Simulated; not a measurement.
FeO:

```
Fe O
1.0
    -1.60210    1.60210    2.08339
     1.60210   -1.60210    2.08339
     1.60210    1.60210   -2.08339
Fe O
1 1
Direct
  0.00000 0.00000 0.00000
  0.50000 0.50000 0.00000
```

The cell comes from a database or a generator and needn't be the stable form of this composition.

Base run:

| Item | Value |
| --- | --- |
| Program | unnamed code |
| Functional | PBEsol |
| Potentials or basis | all-electron LAPW, scalar-relativistic |
| Cutoff | 376 eV (chosen from the basis error) |
| Basis error allowed | 0.001 eV/atom |
| k mesh | 12 × 12 × 12 |
| Occupations | fermi-dirac, width 0.05 eV |
| Spin | no spin polarisation |

Its results: band gap on the k mesh none (metal or under the smearing width); pressure -37.1 GPa.

Question: The run is repeated on the same cell with these changes: spin from no spin polarisation to collinear spin, ferromagnetic start. What comes out?

Answer: Band gap on the k mesh none (metal or under the smearing width); pressure -16.2 GPa; net moment 4.00 μB per cell; site moments Fe +3.59; O +0.31 μB.

Caveats: semilocal functionals often make such compounds metallic where correlation or magnetic order opens a gap, which also shifts bond lengths; the pressure on the cell as given is tens of GPa (some runs); a cell with one magnetic atom can't hold antiferromagnetic order, which such compounds often take (some runs).

Of two timed runs behind this (PBEsol single point; inputs of 2 atoms), the shorter took 5.1 s of wall time and the longer 11 s, on 2 threads of AMD EPYC 9R45 (Zen 5). Launch command: `dft run input.yaml --threads 2 --pin off --max-ram 6144MiB --backend cpu --events-out ev --progress --plain --runs-dir out`. The hosts were shared, so the times are rough. The program was a development build.
